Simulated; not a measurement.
The system is HfH2.

```xyz
3
Lattice="-1.7390 1.7390 2.1805 1.7390 -1.7390 2.1805 1.7390 1.7390 -2.1805" Properties=species:S:1:pos:R:3 pbc="T T T"
Hf    0.0000    0.0000    0.0000
H     1.7390    0.0000    1.0902
H     0.0000    1.7390    1.0902
```

```yaml
Program: an electronic-structure code
Task: single point
Functional: PBE
Potentials_or_basis: all-electron LAPW, scalar-relativistic
Cutoff: 291 eV (chosen from the basis error)
Basis_error_allowed: 0.001 eV/atom
k_mesh: 11 × 11 × 11
Occupations: fermi-dirac, width 0.05 eV
Spin: no spin polarisation
```

On this cell: pressure -0.5 GPa; largest force under 0.003 eV/Å; band gap on the k mesh none (metal or under the smearing width).

The same run follows on a disturbed copy (atoms moved at random, drawn with an rms of 0.05 Å):

```
Hf H
1.0
    -1.73900    1.73900    2.18050
     1.73900   -1.73900    2.18050
     1.73900    1.73900   -2.18050
Hf H
1 2
Direct
  0.98885 0.99841 0.99184
  0.26269 0.74620 0.49430
  0.73926 0.23393 0.47359
```

Q: What does the disturbed cell give?

A: The energy (extrapolated to zero smearing) moves by +7.0 meV/atom; pressure -0.2 GPa; largest force 0.491 eV/Å; band gap on the k mesh none (metal or under the smearing width).

Forces in eV/Å, atoms in the order of the input:
```
Hf  -0.360  0.201  0.267
H    0.116 -0.270 -0.234
H    0.244  0.069 -0.033
```

Stress tensor (GPa, compression positive):
```
-0.66  0.03 -0.66
 0.03  0.67  1.61
-0.66  1.61 -0.56
```

Of two timed runs behind this (PBE single point; inputs of 3 atoms), the shorter took 38 s of wall time and the longer 3.7 min, on 2 threads of Intel Xeon at 2.5 GHz (Skylake/Cascade Lake). Launch command: `dft run input.yaml --threads 2 --pin off --max-ram 6144MiB --backend cpu --events-out ev --progress --plain --runs-dir out`. The hosts were shared, so the times are rough. The program was a development build.
